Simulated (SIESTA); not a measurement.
Runs of SIESTA 5.4.2 on MgTe. Symmetry: P6_3mc, No. 186, hexagonal system. The conventional cell has a = 4.520 Å, b = 4.520 Å, c = 7.330 Å, α = 90.00°, β = 90.00°, γ = 120.00°. Around Te (site symmetry 3m) lie 4 Mg at 2.74 to 2.82 Å. Mg (site symmetry 3m) has 4 Te at 2.74 to 2.82 Å as nearest neighbours. 

| level | potentials or basis | gap on the mesh (eV) | pressure (GPa) | largest force (eV/Å) |
| --- | --- | --- | --- | --- |
| LDA | PseudoDojo 0.4 standard (LDA files), DZP (energy shift 0.003 Ry; two zetas on semicore shells) | 2.35 | 0.4 | 0.26 |
| PBE | PseudoDojo 0.4 standard (PBE files), DZP (energy shift 0.003 Ry; two zetas on semicore shells) | (a) | 2.9 | 0.28 |
| PBEsol | PseudoDojo 0.4 standard (PBEsol files), DZP (energy shift 0.003 Ry; two zetas on semicore shells) | 2.45 | (b) | 0.27 |
| revPBE | PseudoDojo 0.4 standard (PBE files), DZP (energy shift 0.003 Ry; two zetas on semicore shells) | 2.66 | 3.9 | 0.28 |
| RPBE | PseudoDojo 0.4 standard (PBE files), DZP (energy shift 0.003 Ry; two zetas on semicore shells) | (c) | 4.1 | 0.28 |
| PW91 | PseudoDojo 0.4 standard (PBE files), DZP (energy shift 0.003 Ry; two zetas on semicore shells) | 2.53 | 2.9 | 0.28 |
| WC | PseudoDojo 0.4 standard (PBEsol files), DZP (energy shift 0.003 Ry; two zetas on semicore shells) | 2.45 | 1.8 | 0.27 |
| BLYP | PseudoDojo 0.4 standard (PBE files), DZP (energy shift 0.003 Ry; two zetas on semicore shells) | 2.64 | 4.1 | 0.28 |
| AM05 | PseudoDojo 0.4 standard (PBEsol files), DZP (energy shift 0.003 Ry; two zetas on semicore shells) | 2.52 | 2.1 | 0.27 |

Alike in all rows: task single point; no spin polarisation; cell as given; k mesh 7 × 7 × 4; smearing fermi-dirac 0.05 eV; grid cutoff 800 Ry; energy shift 0.003 Ry.

Task: Fill in the values left out.

Result: (a) 2.54; (b) 1.7; (c) 2.68.

Caveats: spin-orbit coupling is left out, which moves the levels of the heavy elements; an odd mesh through Γ misses points on the zone boundary, where band edges often lie; the basis of atomic orbitals isn't converged, which shifts pressures, moduli and gaps; the potentials were made for another functional, which shifts forces and pressure (some runs).

A k mesh can miss the band edges, and the runs leave out spin-orbit coupling on Te.

Run times: 9 timed runs behind this (inputs of 4 atoms) took 47 to 60 s of wall time each (median 56 s), on one thread of AMD EPYC 7R43 (Zen 3). Of these: LDA single point, 47 s; WC single point, 55 s; AM05 single point, 55 s; PBE single point, 57 s; revPBE single point, 57 s; PW91 single point, 60 s. The times give a sense of scale, and aren't a controlled comparison. The hosts were shared with other jobs.
